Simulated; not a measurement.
Runs of the program on AlN. The structure is hexagonal, space group P6_3mc (No. 186). The conventional cell has a = 3.113 Å, b = 3.113 Å, c = 4.981 Å, α = 90.00°, β = 90.00°, γ = 120.00°. Around Al (site symmetry 3m) lie 4 N at 1.89 Å. N (site symmetry 3m) has 4 Al at 1.89 Å as nearest neighbours.

```csv
task,level,potentials or basis,cutoff (eV),basis error allowed,gap on the mesh (eV),pressure (GPa),V0 of scaled cells (Å³/atom),B0 (GPa),largest force (eV/Å)
band structure,r2SCAN,"all-electron LAPW, scalar-relativistic",346,0.002 eV/atom,(a),-0.9,-,-,0.12
band structure,PBEsol,"all-electron LAPW, non-relativistic",346,0.002 eV/atom,4.18,0.3,-,-,0.13
band structure,LDA,"all-electron LAPW, scalar-relativistic",346,0.002 eV/atom,4.24,-4.6,-,-,0.12
band structure,PBEsol,all-electron PAW datasets made for the crystal,360,-,4.14,0.1,-,-,0.13
equation of state,r2SCAN,"all-electron LAPW, scalar-relativistic",-,0.002 eV/atom,-,-,(b),211,-
equation of state,LDA,"all-electron LAPW, scalar-relativistic",-,0.002 eV/atom,-,-,10.21,211,-
equation of state,PBEsol,"all-electron LAPW, scalar-relativistic",-,0.001 eV/atom,-,-,10.46,201,-
band structure,PBE,"all-electron LAPW, scalar-relativistic",346,0.002 eV/atom,4.22,(c),-,-,0.13
```

Alike in all rows: no spin polarisation; cell as given; k mesh 10 × 10 × 6; smearing fermi-dirac 0.05 eV.

Problem. Estimate the missing entries.

Solution. (a) 4.89; (b) 10.41; (c) 3.6.

Caveats: the cell was scaled at fixed shape and fractional positions, which overstates the stiffness of a crystal with free parameters, most of all of layers and chains (some runs).

A k mesh can miss the band edges.

Not every run made on this cell is shown here.

Wall-clock times with 4 atoms in the input: LDA band structure, 20 s; r2SCAN band structure, 22 s; PBE band structure, 23 s; PBEsol band structure (2 runs), 33 to 34 s each; PBEsol equation of state, 2.1 min; LDA equation of state, 2.5 min; r2SCAN equation of state, 2.9 min. They ran on 2 threads of various AMD EPYC, Arm Neoverse and Intel Xeon processors. Each time covers all that its run computed. The hosts were shared, so the times are rough. The program was a development build.
